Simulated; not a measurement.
EuNiGe3:

```
CELL_PARAMETERS angstrom
-2.16576 2.16576 4.90648
2.16576 -2.16576 4.90648
2.16576 2.16576 -4.90648
ATOMIC_POSITIONS crystal
Eu 0.00163 0.00163 0.00000
Ge 0.58318 0.58318 0.00000
Ge 0.74737 0.24737 0.50000
Ge 0.24737 0.74737 0.50000
Ni 0.34594 0.34594 0.00000
```

The cell is a database's computed one.

Base run:

```yaml
Program: an electronic-structure code
Functional: PBEsol
Potentials_or_basis: built-in PAW
Cutoff: "420 eV (not typed: the program's choice for these potentials)"
k_mesh: 9 × 9 × 9
Occupations: fermi-dirac, width 0.05 eV
Spin: no spin polarisation
```

Its results: band gap on the k mesh none (metal or under the smearing width); pressure -5.5 GPa; largest force 0.280 eV/Å.

Task: The run is repeated on the same cell with these changes: spin from no spin polarisation to collinear spin, ferrimagnetic start. What comes out?

Result: Band gap on the k mesh none (metal or under the smearing width); pressure -2.7 GPa; net moment 6.75 μB per cell; site moments Eu +6.67; Ge -0.01; Ni -0.02 μB; largest force 0.171 eV/Å.

Caveats: without U or exact exchange the f levels are misplaced, which can close gaps and shift moments and volumes; the PAW data sets come from PBE, with cores solved anew for the run's functional, which leaves a small shift of forces and pressure; spin-orbit coupling is left out, which moves the levels of the heavy elements (some runs).

Time and hardware: of two timed runs behind this (PBEsol single point; inputs of 5 atoms), the shorter took 11 s of wall time and the longer 38 s, on 2 threads of Intel Xeon 6975P-C (Granite Rapids). Launch command: `dft run input.yaml --threads 2 --pin off --max-ram 5632MiB --backend cpu --events-out ev --progress --plain --runs-dir out`. The hosts were shared with other jobs. The program was a development build.
